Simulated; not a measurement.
# YC₂: competing structures

Theory: DFT PBE, scalar-relativistic, plane waves, PAW. Settings: cutoff 420 eV, Γ-centred meshes no coarser than 0.19 Å⁻¹ for metals and 0.3 Å⁻¹ for insulators (2π included), Gaussian smearing.

All energies are static (0 K, no zero-point motion). Larger cells and other orderings weren't all tried, so the list isn't exhaustive. For metals, differences of a few meV/atom aren't resolved. No run is spin-polarised.

| # | started from | space group | atoms | V (Å³/atom) | ΔE (meV/atom) | gap on mesh (eV) | rattle test |
| --- | --- | --- | --- | --- | --- | --- | --- |
| 1 | database cell | I4/mmm (No. 139) | 3 | 14.0 | 0 | 0.00 | - |
| 2 | CaCl2 type, changed | Immm (No. 71) | 3 | 14.6 | 81 | 0.00 | falls lower |
| 3 | rutile type, changed | P4_2/mnm (No. 136) | 6 | 15.4 | 126 | 0.00 | - |
| 4 | cadmium chloride type, changed | R-3m (No. 166) | 3 | 10.6 | 902 | 0.00 | - |
| 5 | 2H molybdenite type, changed | P6_3/mmc (No. 194) | 6 | 10.6 | 961 | 0.00 | - |

The lowest structure: Space group I4/mmm (No. 139), tetragonal, a = 3.677 Å, c = 6.194 Å. Around Y lie 2 C at 2.45 Å and 8 C at 2.68 Å; C is coordinated by 1 C at 1.30 Å. Its energy against the elements is -0.21 eV/atom. Energies over the elements count from the lowest elemental structures computed at the same level, with no empirical corrections.

```cif
data_structure
_symmetry_space_group_name_H-M 'I4/mmm'
_symmetry_Int_Tables_number 139
_cell_length_a 3.6769
_cell_length_b 3.6769
_cell_length_c 6.1941
_cell_angle_alpha 90.000
_cell_angle_beta 90.000
_cell_angle_gamma 90.000
_cell_volume 83.74
loop_
_atom_site_label
_atom_site_type_symbol
_atom_site_symmetry_multiplicity
_atom_site_Wyckoff_symbol
_atom_site_fract_x
_atom_site_fract_y
_atom_site_fract_z
_atom_site_occupancy
Y1 Y 2 a 0.00000 0.00000 0.00000 1
C1 C 4 e 0.00000 0.00000 0.39504 1
```

The second: Space group Immm (No. 71), orthorhombic, a = 3.715 Å, b = 4.702 Å, c = 5.022 Å. Y is coordinated by 8 C at 2.52–2.59 Å; C has 1 C at 1.30 Å.

Which structure would take over first under pressure, if all were incompressible?

Number 4, R-3m (No. 166), has the least ΔE/ΔV: 902 meV/atom over 13.96 − 10.62 Å³/atom, about 43 GPa. This crude estimate ignores compression.

Cost: 12 of the runs behind this (inputs of 2 to 6 atoms) took 2.5 to 98 s of wall time each (median 54 s), on one thread of Arm Neoverse V2 or Intel Xeon 6975P-C (Granite Rapids), where recorded. Launch command of the longest: `dft run input.yaml --threads 1 --pin off --max-ram 2560MiB --backend cpu --events-out ev --progress --plain --runs-dir out`. Some hosts were shared, so the times are rough. The program was a development build.
